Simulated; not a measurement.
Set up this calculation, as the native input.

| Quantity | Value |
| --- | --- |
| Task | band structure |
| Functional | PBE |
| Potentials or basis | built-in PAW |
| Cutoff | 420 eV (not typed: the program's choice for these potentials) |
| k mesh | 5 × 5 × 3 |
| Occupations | fermi-dirac, width 0.05 eV |
| Spin | no spin polarisation |
| Path | [["G", "Y", "F", "L", "I"], ["I1", "Z", "F1"], ["Y", "X1"], ["X", "G", "N"], ["M", "G"]] |
| Points for each segment of the path | 10 |

The system is Te3As2 (Kalgoorlieite).

```
Te As
1.0
     7.17865   -2.00995    0.00000
     7.17865    2.00995    0.00000
    -0.88117    0.00000    9.85970
Te As
6 4
Cartesian
  8.1320 0.0000 9.5097
  5.3441 0.0000 0.3500
  2.6092 0.0000 6.5173
  10.8670 0.0000 3.3424
  13.3139 0.0000 7.0319
  0.1622 0.0000 2.8278
  5.0590 0.0000 5.5155
  8.4171 0.0000 4.3442
  10.6914 0.0000 8.4715
  2.7847 0.0000 1.3882
```

These files were run (other wordings do the same):

input.yaml

```yaml
crystal:
  lattice:
    - [7.17865, -2.00995, 0.0]
    - [7.17865, 2.00995, 0.0]
    - [-0.8811692412, 0.0, 9.859702925]
  atoms:
    - { symbol: Te, position: [0.6256, 0.6256, 0.9645] }
    - { symbol: Te, position: [0.3744, 0.3744, 0.0355] }
    - { symbol: Te, position: [0.2223, 0.2223, 0.661] }
    - { symbol: Te, position: [0.7777, 0.7777, 0.339] }
    - { symbol: Te, position: [0.9711, 0.9711, 0.7132] }
    - { symbol: Te, position: [0.0289, 0.0289, 0.2868] }
    - { symbol: As, position: [0.3867, 0.3867, 0.5594] }
    - { symbol: As, position: [0.6133, 0.6133, 0.4406] }
    - { symbol: As, position: [0.7974, 0.7974, 0.8592] }
    - { symbol: As, position: [0.2026, 0.2026, 0.1408] }
hamiltonian:
  xc: pbe
  pseudopotentials: { kind: paw }
kpoints:
  mp_grid: { grid: [5, 5, 3] }
  band_path:
    path:
      - [[0.0, 0.0, 0.0], [0.5, 0.5, -1.0], [0.0635098875, 0.0635098875, -1.3850471493], [0.5, 0.5, -0.5], [0.7327953914, 0.2672046086, -0.5]]
      - [[0.2672046086, -0.2672046086, 0.5], [0.0, 0.0, 0.5], [0.9364901125, 0.9364901125, 0.3850471493]]
      - [[0.5, 0.5, -1.0], [0.6937890436, 0.3062109564, -1.0]]
      - [[0.3062109564, -0.3062109564, 0.0], [0.0, 0.0, 0.0], [0.5, 0.0, -0.5]]
      - [[0.5, 0.0, 0.0], [0.0, 0.0, 0.0]]
    npoints: 10
scf:
  occupations: { method: fermi_dirac, width: 0.05 }
  n_extra_bands: 25
output:
  forces: true
  stress: true
  eigenvalues: true
  fatbands: false
```

Potentials or basis: built-in PAW.

Launch:

```sh
$ dft run input.yaml --threads 4 --pin off --max-ram 11264MiB --backend cpu --events-out ev --progress --plain --runs-dir out
```

It gave:

* Pressure: 2.0 GPa
* Largest force: 0.233 eV/Å
* Band gap on the k mesh: 0.47 eV, indirect (least direct gap 0.48 eV)
* Band gap along the path: 0.42 eV, indirect (least direct gap 0.52 eV)

Caveat: spin-orbit coupling is left out, which moves the levels of the heavy elements.

It took 29 s on 4 threads of Arm Neoverse V2, on a shared host, peak memory 1.8 GiB.
